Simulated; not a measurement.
## Choice of functional: TaN

```yaml
crystal:
  lattice:
    - [2.93800, 0.00000, 0.00000]
    - [-1.46900, 2.54438, 0.00000]
    - [0.00000, 0.00000, 2.88300]
  atoms:
    - { symbol: Ta, position: [0.33333, 0.66667, 0.50000] }
    - { symbol: N, position: [0.00000, 0.00000, 0.00000] }
```

Atoms are numbered in the order listed.

The cell is COD entry 1538016, as deposited and not checked against the literature; nothing was relaxed.

Spin–orbit coupling is left out, though it moves levels of the heavy atoms by tenths of an eV or more.

One fixed cell is solved with several functionals by all-electron LAPW, scalar-relativistically. A positive pressure means that the functional wants a larger cell.

Settings: a Γ-centred 12×12×10 k mesh, Fermi–Dirac smearing of 0.02 eV, basis error target 0.5 meV/atom, no spin polarisation.

```csv
setting,P (GPa),"lowest level at Γ above −25 eV, from the valence-band top or, without a gap, the Fermi level (eV)"
PBE,?,-20.31
LDA,-11.51,-20.27
PBEsol,-4.78,-20.25
r²SCAN,-0.14,?
```

Question: What belongs in the row "r²SCAN", column "lowest level at Γ above −25 eV, from the valence-band top or, without a gap, the Fermi level (eV)"?

Answer: -20.78.

Question: Fill in "P (GPa)" for the row "PBE".

Answer: 4.85.

Run times: 4 timed runs behind this (inputs of 2 atoms) needed 57 to 83 s of wall time each, on one thread of Arm Neoverse V2 or Intel Xeon Platinum 8259CL (Skylake/Cascade Lake). Launch command of the longest: `dft run input.yaml --threads 1 --pin off --max-ram 2048MiB --backend cpu --events-out ev --progress --plain --runs-dir out`. The hosts were shared, so the times are rough. The program was a development build.
